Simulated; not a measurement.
Runs of the program on As. Symmetry: Pm-3m, No. 221, cubic system. The conventional cell has a = 2.704 Å, b = 2.704 Å, c = 2.704 Å, α = 90.00°, β = 90.00°, γ = 90.00°. As (site symmetry m-3m) has 6 As at 2.70 Å as nearest neighbours. This isn't the form of As at room conditions, which is rhombohedral.

| task | level | cutoff (eV) | pressure (GPa) | V0 of scaled cells (Å³/atom) | B0 (GPa) |
| --- | --- | --- | --- | --- | --- |
| equation of state | r2SCAN | - | - | (c) | 90 |
| band structure | LDA | 237 | (b) | - | - |
| equation of state | PBEsol | - | - | 19.42 | 91 |
| band structure | PBEsol | 237 | -1.5 | - | - |
| equation of state | LDA | - | - | 19.06 | (a) |

Alike in all rows: potentials or basis all-electron LAPW, scalar-relativistic; no spin polarisation; cell as given; k mesh 10 × 10 × 10; smearing fermi-dirac 0.05 eV; basis error allowed 0.001 eV/atom.

Task: Fill in the values left out.

Result: (a) 94; (b) -3.2; (c) 19.72.

Time and hardware: 5 timed runs behind this took 4.2 to 36 s of wall time each (median 23 s), on one thread of various AMD EPYC, Arm Neoverse and Intel Xeon processors. The hosts were shared, so the times are rough. The program was a development build.
